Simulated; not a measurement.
## Calculated gradients around a point defect for Li2O with Cu replacing Li

Defect: Cu replacing Li, neutral cell, 24 atoms; a supercell of Li2O (antifluorite type, Fm-3m) built from a measured structure from the Crystallography Open Database (COD), with all atoms left at the host's positions.

```cif
data_Li15CuO8
_symmetry_space_group_name_H-M 'F-43m'
_symmetry_Int_Tables_number 216
_cell_length_a 9.2200
_cell_length_b 9.2200
_cell_length_c 9.2200
_cell_angle_alpha 90.000
_cell_angle_beta 90.000
_cell_angle_gamma 90.000
loop_
_atom_site_label
_atom_site_type_symbol
_atom_site_symmetry_multiplicity
_atom_site_Wyckoff_symbol
_atom_site_fract_x
_atom_site_fract_y
_atom_site_fract_z
Cu Cu 4 a 0.5000 0.0000 0.5000
Li2 Li 24 g 0.7500 0.0000 0.7500
Li8 Li 4 b 0.0000 0.5000 0.0000
Li9 Li 4 d 0.7500 0.7500 0.7500
Li10 Li 24 f 0.0000 0.7500 0.0000
Li16 Li 4 c 0.2500 0.2500 0.2500
O17 O 16 e 0.3750 0.1250 0.3750
O20 O 16 e 0.8750 0.8750 0.6250
```

One atom of each set is listed; the run and its k-mesh use a cell of 24 atoms with edges of 6.52, 6.52, 6.52 Å.

Method: Kohn–Sham DFT, PBE, plane waves and PAW, scalar-relativistic, 420 eV cutoff, Γ-centred 4×4×4 k-points, Fermi–Dirac smearing 0.01 eV.

V_zz is the principal component of the electric field gradient with the largest magnitude, η = (V_xx − V_yy)/V_zz and C_Q = eQV_zz/h.

Moments used: Q(63Cu) = -220.0 mb; Q(17O) = -25.58 mb; Q(7Li) = -40.10 mb.

Q: List the sites by distance from the defect with their parameters.

A: The run is not spin-polarised.

```
site  atoms alike  distance (Å)  V_zz (10²¹ V/m²)     η  C_Q (MHz)
  Cu            1          0.00              0.00     –          0
 O17            4          2.00              3.66  0.00      -2.27
Li10            6          2.31             0.035  0.05     -0.034
 Li2            6          3.26            -0.013  0.71      0.012
 O20            4          3.82             -0.17  0.00      0.107
 Li9            1          3.99              0.00     –          0
Li16            1          3.99              0.00     –          0
 Li8            1          4.61              0.00     –          0
```

In the pure host every site is cubic and has no gradient, so all of these come from the defect and its images; values under about 0.05 can also be numerical noise.

The impurity has 4 O at 2.00 Å.

The defect repeats with the cell of 24 atoms, so it feels its images. Li2, O20, Li9, Li16 and Li8 lie about as near to a second image as to the first, so V_zz and η there (zeros too) aren't those beside a lone defect. The neighbours have not yet relaxed around the defect (largest force 1.5 eV/Å), and relaxing can change the values around it severalfold.

The run took 18 s of wall time (18 s of CPU time) and 0.46 GiB at its peak, on 1 thread of Arm Neoverse V1 (aarch64; 8 cores open to the job, memory cap 2.5 GiB, no GPU), a shared host with a load of 0.8 a core.
